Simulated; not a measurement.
The system is MnNi3.

```
Ni Mn
1.0
     3.59300    0.00000    0.00000
     0.00000    3.59300    0.00000
     0.00000    0.00000    3.59300
Ni Mn
3 1
Direct
  0.50000 0.50000 0.00000
  0.50000 0.00000 0.50000
  0.00000 0.50000 0.50000
  0.00000 0.00000 0.00000
```

Base run:

* Program: an electronic-structure code
* Functional: PBEsol
* Potentials or basis: all-electron LAPW, scalar-relativistic
* Cutoff: 273 eV
* Density cutoff: 1093 eV
* Basis error allowed: 0.002 eV/atom
* k mesh: 7 × 7 × 7
* Occupations: fermi-dirac, width 0.05 eV
* Spin: collinear spin, ferromagnetic start
* Starting moments: [1.0, 1.0, 1.0, 4.0] μB

Its results: pressure -13.0 GPa; net moment 4.82 μB per cell; site moments Ni +0.54; Mn +3.25 μB.

**Question.** The run is repeated on the same cell with these changes: functional from PBEsol to LDA. What comes out?

**Answer.** Pressure -20.7 GPa; net moment 4.59 μB per cell; site moments Ni +0.50; Mn +3.13 μB.

LDA binds more tightly than PBEsol, so the same cell stands under less pressure.

Not every run made on this cell is shown here.

Wall time of the runs with 4 atoms in the input: LDA band structure, 13 s; PBEsol band structure, 14 s. They ran on 4 threads of Arm Neoverse V2. The times give a sense of scale, and aren't a controlled comparison. The hosts were shared, and the program was a development build.
